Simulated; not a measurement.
Set up this calculation, as the native input.

- Task: relaxation of cell and atoms
- Functional: RPBE
- Dispersion: D3(BJ)
- Potentials or basis: all-electron LAPW, scalar-relativistic
- Basis error allowed: 0.001 eV/atom
- k mesh: 9 × 9 × 7
- Occupations: fermi-dirac, width 0.05 eV
- Spin: collinear spin, ferromagnetic start
- Starting moments: [0.0, 4.0] μB

The system is MnPt.

```
Pt Mn
1.0
     2.83000    0.00000    0.00000
     0.00000    2.83000    0.00000
     0.00000    0.00000    3.66000
Pt Mn
1 1
Cartesian
  1.4150 1.4150 1.8300
  0.0000 0.0000 0.0000
```

These files were run (other wordings do the same):

input.yaml

```yaml
crystal:
  lattice:
    - [2.83, 0.0, 0.0]
    - [0.0, 2.83, 0.0]
    - [0.0, 0.0, 3.66]
  atoms:
    - { symbol: Pt, position: [0.5, 0.5, 0.5] }
    - { symbol: Mn, position: [0.0, 0.0, 0.0], spin: 4.0 }
kpoints:
  mp_grid: { grid: [9, 9, 7] }
scf:
  occupations: { method: fermi_dirac, width: 0.05 }
hamiltonian:
  xc: rpbe
  dispersion: d3bj
  pseudopotentials: { kind: all_electron, lapw: { basis_error: 0.001 } }
magnetization:
  spin_polarized: true
output:
  forces: true
  stress: true
relax:
  f_tol: 0.01
  max_steps: 60
  cell: {}
```

Potentials or basis: all-electron LAPW, scalar-relativistic.

The run is started by

```bash
$ dft run input.yaml --threads 2 --pin off --max-ram 6144MiB --backend cpu --events-out ev --progress --plain --runs-dir out
```

Results of the run:

* Relaxed volume: 12.90 Å³/atom
* Relaxed cell: a = 2.729 Å, b = 2.729 Å, c = 3.464 Å, α = 90.00°, β = 90.00°, γ = 90.00°
* Space group after relaxing (to 0.05 Å): P4/mmm (No. 123)
* Energy gained by relaxing: 141.7 meV/atom
* Ionic steps: 5
* Pressure after relaxing: 0.0 GPa
* Net moment: 3.76 μB per cell
* Absolute moment: 3.86 μB per cell
* Site moments: Pt +0.36; Mn +3.36 μB

Caveat: the volume moved by -12 % from the deposited cell, more than functionals usually miss.

It took 110 s on 2 threads of Arm Neoverse V2 (shared host), peak memory 0.61 GiB.
